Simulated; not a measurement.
Crystal: MnAu.

```
Au Mn
1.0
     3.18872    0.00000    0.00000
     0.00000    3.18872    0.00000
     0.00000    0.00000    3.30986
Au Mn
1 1
Direct
  0.00000 0.00000 0.00000
  0.50000 0.50000 0.50000
```

The cell comes from a database or a generator and needn't be the stable form of this composition.

Base run:

```yaml
Program: an electronic-structure code
Functional: PBEsol
Potentials_or_basis: built-in PAW
Cutoff: "420 eV (not typed: the program's choice for these potentials)"
k_mesh: 8 × 8 × 8
Occupations: fermi-dirac, width 0.05 eV
Spin: no spin polarisation
```

Its results: band gap on the k mesh none (metal or under the smearing width); pressure -25.9 GPa.

**Question.** The run is repeated on the same cell with these changes: spin from no spin polarisation to collinear spin, random start. What comes out?

**Answer.** Band gap on the k mesh none (metal or under the smearing width); pressure -7.8 GPa; net moment 4.11 μB per cell; site moments Au +0.08; Mn +3.93 μB.

Caveats: the PAW data sets come from PBE, with cores solved anew for the run's functional, which leaves a small shift of forces and pressure.

Of two timed runs behind this (PBEsol single point; inputs of 2 atoms), the shorter took 2.5 s of wall time and the longer 7.2 s, on 2 threads of Intel Xeon Platinum 8375C (Ice Lake). The hosts were shared with other jobs. The program was a development build.
